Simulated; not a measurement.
Calculated with an electronic-structure code: LuBi2BrO4, relaxation

Launch command:

```bash
dft run input.yaml --threads 2 --pin off --max-ram 2560MiB --backend cpu --events-out ev --progress --plain --runs-dir out
```

Input:

```yaml
crystal:
  lattice:
    - [3.82165, 0.0, 0.0]
    - [0.0, 3.82165, 0.0]
    - [0.0, 0.0, 9.074527]
  atoms:
    - { symbol: Lu, position: [0.0, 0.0, 0.0] }
    - { symbol: Bi, position: [0.5, 0.5, 0.7293] }
    - { symbol: Bi, position: [0.5, 0.5, 0.2707] }
    - { symbol: O, position: [0.5, 0.0, 0.854] }
    - { symbol: O, position: [0.0, 0.5, 0.854] }
    - { symbol: O, position: [0.5, 0.0, 0.146] }
    - { symbol: O, position: [0.0, 0.5, 0.146] }
    - { symbol: Br, position: [0.0, 0.0, 0.5] }
  symmetry: { tolerance: 0.0003 }
kpoints:
  mp_grid: { grid: [8, 8, 4], shift: [0, 0, 0] }
magnetization:
  spin_polarized: false
scf:
  occupations: { method: fermi_dirac }
  lower_state_search: "off"
hamiltonian:
  pseudopotentials: { kind: paw }
  xc: pbe
basis:
  ecutwfc: 420
  fft_grid_basis: typed
relax:
  max_steps: 80
  cell: { p_target: 20.0 }
output:
  forces: true
  stress: true
  eigenvalues: true
  bader: true
  populations: true
  elf: true
  write_potential: true
  volumetric_format: npy
  dos:
    e_range: [-12, 8]
    de: 0.05
    projected: { site_lists: { Bi: [Bi], Br: [Br], Lu: [Lu], O: [O] } }
  write_density: true
checkpoint:
  read: saved_state
```

Origin of the cell: a database entry, scaled a little.

The smearing width isn't typed, so it takes its default of 0.1 eV.

The saved state is a converged single point of the same cell.

Steps («new basis» is an SCF on plane waves selected anew at the same cell):

```tsv
step	ΔH (meV/atom)	max force component (eV/Å)	P (GPa)	volume (Å³)	SCF iterations	step was
1	0.0	0.313	6.02	132.53	7	accepted
2	-103.2	0.304	21.90	117.10	9	accepted
3	-118.7	0.085	21.19	115.30	8	accepted
4	-119.1	0.015	19.52	116.75	7	accepted
5	-119.4	0.006	20.00	116.38	6	accepted
6	-116.6	0.006	19.69	116.38	8	new basis
7	-116.7	0.006	20.01	116.12	6	accepted
8	-116.6	0.006	20.00	116.12	6	new basis
```

Step 1, with forces in eV/Å:

```xyz
8
Lattice="3.822 0.000 0.000 0.000 3.822 0.000 0.000 0.000 9.075" Properties=species:S:1:pos:R:3:forces:R:3 pbc="T T T" step=1
Lu    0.000    0.000    0.000    0.000    0.000    0.000
Bi    1.911    1.911    6.618    0.000    0.000   -0.313
Bi    1.911    1.911    2.456    0.000    0.000    0.313
O     1.911    0.000    7.750    0.000    0.000   -0.104
O     0.000    1.911    7.750    0.000    0.000   -0.104
O     1.911    0.000    1.325    0.000    0.000    0.104
O     0.000    1.911    1.325    0.000    0.000    0.104
Br    0.000    0.000    4.537    0.000    0.000    0.000
```

Step 2, with forces in eV/Å:

```xyz
8
Lattice="3.683 0.000 0.000 0.000 3.683 0.000 0.000 0.000 8.633" Properties=species:S:1:pos:R:3:forces:R:3 pbc="T T T" step=2
Lu    0.000    0.000    0.000    0.000    0.000    0.000
Bi    1.841    1.841    6.175    0.000    0.000   -0.249
Bi    1.841    1.841    2.458    0.000    0.000    0.249
O     1.841    0.000    7.333    0.000    0.000   -0.304
O     0.000    1.841    7.333    0.000    0.000   -0.304
O     1.841    0.000    1.300    0.000    0.000    0.304
O     0.000    1.841    1.300    0.000    0.000    0.304
Br    0.000    0.000    4.317    0.000    0.000    0.000
```

Step 3, with forces in eV/Å:

```xyz
8
Lattice="3.747 0.000 0.000 0.000 3.747 0.000 0.000 0.000 8.214" Properties=species:S:1:pos:R:3:forces:R:3 pbc="T T T" step=3
Lu    0.000    0.000    0.000    0.000    0.000    0.000
Bi    1.873    1.873    5.801    0.000    0.000    0.085
Bi    1.873    1.873    2.413    0.000    0.000   -0.085
O     1.873    0.000    6.922    0.000    0.000   -0.043
O     0.000    1.873    6.922    0.000    0.000   -0.043
O     1.873    0.000    1.292    0.000    0.000    0.043
O     0.000    1.873    1.292    0.000    0.000    0.043
Br    0.000    0.000    4.107    0.000    0.000    0.000
```

Step 4, with forces in eV/Å:

```xyz
8
Lattice="3.744 0.000 0.000 0.000 3.744 0.000 0.000 0.000 8.331" Properties=species:S:1:pos:R:3:forces:R:3 pbc="T T T" step=4
Lu    0.000    0.000    0.000    0.000    0.000    0.000
Bi    1.872    1.872    5.900    0.000    0.000   -0.010
Bi    1.872    1.872    2.431    0.000    0.000    0.010
O     1.872    0.000    7.026    0.000    0.000    0.015
O     0.000    1.872    7.026    0.000    0.000    0.015
O     1.872    0.000    1.305    0.000    0.000   -0.015
O     0.000    1.872    1.305    0.000    0.000   -0.015
Br    0.000    0.000    4.165    0.000    0.000    0.000
```

Step 6, with forces in eV/Å:

```xyz
8
Lattice="3.743 0.000 0.000 0.000 3.743 0.000 0.000 0.000 8.305" Properties=species:S:1:pos:R:3:forces:R:3 pbc="T T T" step=6
Lu    0.000    0.000    0.000    0.000    0.000    0.000
Bi    1.872    1.872    5.879    0.000    0.000   -0.006
Bi    1.872    1.872    2.426    0.000    0.000    0.006
O     1.872    0.000    7.003    0.000    0.000   -0.002
O     0.000    1.872    7.003    0.000    0.000   -0.002
O     1.872    0.000    1.302    0.000    0.000    0.002
O     0.000    1.872    1.302    0.000    0.000    0.002
Br    0.000    0.000    4.152    0.000    0.000    0.000
```

Step 8, with forces in eV/Å:

```xyz
8
Lattice="3.743 0.000 0.000 0.000 3.743 0.000 0.000 0.000 8.290" Properties=species:S:1:pos:R:3:forces:R:3 pbc="T T T" step=8
Lu    0.000    0.000    0.000    0.000    0.000    0.000
Bi    1.871    1.871    5.865    0.000    0.000    0.006
Bi    1.871    1.871    2.425    0.000    0.000   -0.006
O     1.871    0.000    6.989    0.000    0.000    0.000
O     0.000    1.871    6.989    0.000    0.000    0.000
O     1.871    0.000    1.301    0.000    0.000    0.000
O     0.000    1.871    1.301    0.000    0.000    0.000
Br    0.000    0.000    4.145    0.000    0.000    0.000
```

```yaml
Enthalpy_lowered_by: 116.6 meV/atom
Volume_change: -12.39 %
Final_pressure: 20.00 GPa
Relaxation_steps_listed: 8
Gap_on_the_mesh: 1.09 eV
```

Caveats: no spin-orbit coupling, though heavy elements are present; the relaxation held the start's symmetry, so the end may be a saddle point.

The run took 2.7 min on 2 threads of Arm Neoverse V1, with other jobs on the host, peak memory 0.61 GiB, from a saved density.
